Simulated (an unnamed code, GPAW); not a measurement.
**Equation of state of AuAg3 under PBEsol**

```
Au Ag
1.0
     4.11109    0.00000    0.00000
     0.00000    4.11109    0.00000
     0.00000    0.00000    4.11109
Au Ag
1 3
Direct
  0.00000 0.00000 0.00000
  0.50000 0.50000 0.00000
  0.00000 0.50000 0.50000
  0.50000 0.00000 0.50000
```

The cell comes from a database or a generator and needn't be the stable form of this composition.

The cell was scaled at fixed shape and fractions and run with GPAW, PAW data sets generated for this functional, cutoff 600 eV; PBEsol, k mesh 7 × 7 × 7 on the cell of 4 atoms, fermi-dirac occupations of 0.05 eV, no spin polarisation, no spin-orbit coupling. Energies are those that the program minimises, any entropy of the smearing included. For a metal such a mesh isn't converged to the digits shown.

| V (Å³/atom) | energy over the lowest row (meV/atom) |
| --- | --- |
| 16.3283 | 4.76 |
| 16.6757 | 0.00 |
| 17.0231 | 1.38 |
| 17.3705 | 8.06 |
| 17.7179 | ? |
| 18.0653 | 34.49 |
| 18.4127 | 53.01 |

**Question.** Fit the third-order Birch-Murnaghan form, give V0, B0 and B′, and predict the energy left open.

**Answer.** With y = (V0/V)^(2/3), E = E0 + (9 V0 B0/16) [(y - 1)³ B′ + (y - 1)² (6 - 4y)]. Least squares through the rows shown give V0 = 16.7645 Å³/atom, E0 = -0.20 meV, B0 = 131.5 GPa (1 eV/Å³ = 160.218 GPa) and B′ = 6.12, with a largest miss of 0.01 meV. At V = 17.7179 the form with these constants gives 19.31 meV; the run gave 19.32 meV an atom. Other set-ups at this level, from all their volumes (Å³/atom, GPa): unnamed code, all-electron LAPW, scalar-relativistic: V0 16.687, B0 132.3.

Wall times with 4 atoms in the input: PBEsol equation of state in the unnamed code, 2.1 min on 2 threads of Arm Neoverse V1. Each time covers all that its run computed. The hosts were shared with other jobs. The unnamed code was a development build.
